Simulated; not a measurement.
# KTh6F25, one structure, two calculations

Cell: a COD entry, its atoms then relaxed with PBE in this cell.

```cif
data_KTh6F25
_symmetry_space_group_name_H-M 'R-3m:H'
_symmetry_Int_Tables_number 166
_cell_length_a 8.3130
_cell_length_b 8.3130
_cell_length_c 25.2620
_cell_angle_alpha 90.000
_cell_angle_beta 90.000
_cell_angle_gamma 120.000
loop_
_atom_site_label
_atom_site_type_symbol
_atom_site_symmetry_multiplicity
_atom_site_Wyckoff_symbol
_atom_site_fract_x
_atom_site_fract_y
_atom_site_fract_z
K K 3 a 0.0000 0.0000 0.0000
Th Th 18 h 0.1671 0.8329 0.4248
F8 F 6 c 0.0000 0.0000 0.4502
F10 F 18 h 0.8578 0.1422 0.2694
F16 F 9 e 0.1667 0.3333 0.3333
F19 F 18 g 0.3249 0.0000 0.5000
F25 F 18 h 0.1463 0.8537 0.6023
F31 F 6 c 0.0000 0.0000 0.2095
```

One atom of each set is listed; the run and its k-mesh use a cell of 32 atoms with edges of 9.69, 9.69, 9.69 Å.

First run. All values are calculated (DFT, PBE, plane waves and PAW, scalar-relativistic, 420 eV cutoff, Γ-centred 4×4×4 k-points, Fermi–Dirac smearing 0.02 eV), not measured.

| site | V_zz (10²¹ V/m²) | η |
| --- | --- | --- |
| K | 0.58 | 0.00 |
| Th | 26.0 | 0.32 |
| F8 | -4.05 | 0.00 |
| F10 | 3.61 | 0.36 |
| F16 | 6.07 | 0.39 |
| F19 | 5.24 | 0.36 |
| F25 | 3.89 | 0.34 |
| F31 | -3.29 | 0.00 |

Second run. The same atoms and settings, except that the functional is r2SCAN and the cutoff is 500 eV.

Q: Given the first result, estimate the second.

A: 

```
site   V_zz     η  change of V_zz
   K   0.56  0.00           -0.02
  Th   27.0  0.31           +1.00
  F8  -3.90  0.00           +0.15
 F10   3.42  0.32           -0.19
 F16   5.84  0.43           -0.23
 F19   5.03  0.38           -0.21
 F25   3.72  0.28           -0.17
 F31  -3.15  0.00           +0.14
```

The largest change of V_zz is on Th, from 26.0 to 27.0. In per cent, |V_zz| changes by -4 on K, +4 on Th, -5 to -4 on F (all sites that start above 0.5).

Spin–orbit coupling is left out, which shifts gradients on Th by tens of per cent.

Time and hardware: of two timed runs behind this (inputs of 32 atoms), the shorter took 2.3 min of wall time and the longer 2.9 min, on one thread of Intel Xeon 6975P-C (Granite Rapids). Launch command: `dft run input.yaml --threads 1 --pin off --max-ram 3072MiB --backend cpu --events-out ev --progress --plain --runs-dir out`. The hosts were shared, and the program was a development build.
